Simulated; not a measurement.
SnO:

```
Sn O
1.0
     3.35500    0.00000    0.00000
     0.00000    5.67410    0.00000
     0.00000    0.00000    4.22197
Sn O
2 2
Direct
  0.50000 0.76809 0.01314
  0.00000 0.23191 0.51314
  0.50000 0.10875 0.23686
  0.00000 0.89125 0.73686
```

The cell comes from a database or a generator and needn't be the stable form of this composition.

Base run:

| Quantity | Value |
| --- | --- |
| Program | unnamed code |
| Functional | PBEsol |
| Potentials or basis | all-electron LAPW, scalar-relativistic |
| Cutoff | 371 eV |
| Density cutoff | 1486 eV |
| Basis error allowed | 0.001 eV/atom |
| k mesh | 8 × 5 × 6 |
| Occupations | fermi-dirac, width 0.05 eV |
| Spin | no spin polarisation |

Its results: band gap on the k mesh 1.44 eV, indirect (least direct gap 2.02 eV); pressure -3.1 GPa; largest force 0.426 eV/Å.

Q: The run is repeated on the same cell with these changes: functional from PBEsol to r2SCAN; basis error allowed from 0.001 eV/atom to 0.002 eV/atom. What comes out?

A: Band gap on the k mesh 1.81 eV, indirect (least direct gap 2.39 eV); pressure -3.0 GPa; largest force 0.636 eV/Å.

Caveats: spin-orbit coupling is left out, which moves the levels of the heavy elements; an odd mesh through Γ misses points on the zone boundary, where band edges often lie (some runs); the mesh misses the band edges, which the band path finds closer together (some runs).

Not every run made on this cell is shown here.

Wall times with 4 atoms in the input: r2SCAN band structure, 43 s on 2 threads of Intel Xeon 6975P-C (Granite Rapids); PBEsol single point, 1.8 min on 2 threads of Arm Neoverse V1. Launch command: `dft run input.yaml --threads 2 --pin off --max-ram 8192MiB --backend cpu --events-out ev --progress --plain --runs-dir out`. This isn't a like-for-like benchmark. The hosts were shared, so the times are rough. The program was a development build.
